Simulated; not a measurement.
**Cd on a Zn site in ZnS**

Level of theory: DFT PBE, scalar-relativistic, plane waves, PAW. Run with 420 eV cutoff, 2×2×2 k-mesh, shifted by half a step, Gaussian smearing of 0.01 eV, collinear spin in charge +1, -1 alone.

Host crystal, relaxed:

```xyz
2
Lattice="0.0000 2.7212 2.7212 2.7212 0.0000 2.7212 2.7212 2.7212 0.0000" Properties=species:S:1:pos:R:3 pbc="T T T"
Zn    0.0000    0.0000    0.0000
S     1.3606    1.3606    1.3606
```

Supercell of 32 atoms, rows in host cell vectors: -1 3 -1; 3 -1 -1; -1 -1 -1. Atoms relax at the host's cell from a start displaced at random by 0.05 Å near the defect, so other minima may exist. The cell is small, so energies carry finite-size errors of tenths of an eV. The host's Kohn–Sham gap is 2.02 eV. Atoms are taken from and returned to the elements' standard states. Charged cells are corrected for image charges with the computed static dielectric tensor (mean 9.4) and aligned with the host's potential at far atoms (alignment terms reach 0.31 eV; the program doubts the alignment in some charges, where it is up to 0.31 eV). No band-filling term is added, and the Fermi level counts from the host's valence band top.

Defect: Cd on a Zn site set at (0.000, 0.000, 0.000) of the host cell. Before relaxation its nearest neighbours are 4 S at 2.36 Å.

| charge | E_f at the valence band top (eV) | over the neutral state (eV) | moment (μB) | largest move (Å) | atoms near the site |
| --- | --- | --- | --- | --- | --- |
| +1 | 0.97 | 0.47 | 1.00 | 0.16 | 4 S at 2.52 Å |
| 0 | 0.50 | 0.00 | 0.00 | 0.16 | 4 S at 2.51 Å |
| -1 | 3.87 | 3.38 | 0.50 | 0.16 | 4 S at 2.52 Å |

Among the charges computed the stable one is 0 at the valence band top and stays so across the gap. In charge +1, -1 the extra carrier would gain by moving to a band edge of the host, so it isn't bound in the gap. In charge +1, -1 the cell has partly filled bands: a level of the defect may be part filled, the carrier may sit in the host's bands, or levels may cross between the k points, so transitions that involve it are doubtful. Fractional moments come from partly filled bands of the small cell.

Time and hardware: 7 of the runs behind this (inputs of 2 to 32 atoms) took 10 s to 1.7 min of wall time each (median 25 s), on 1 to 10 threads of various Arm Neoverse and Intel Xeon processors (where recorded). Among them: PBE single point, 16 s on 4 threads; PBE relaxation (3 runs), 51 s to 1.7 min each on 4 threads. Launch command of the longest: `dft run input.yaml --threads 4 --pin off --max-ram 10240MiB --backend cpu --events-out ev --progress --plain --runs-dir out`. This isn't a like-for-like benchmark. Some machines were shared, so the times are rough. The program was a development build.
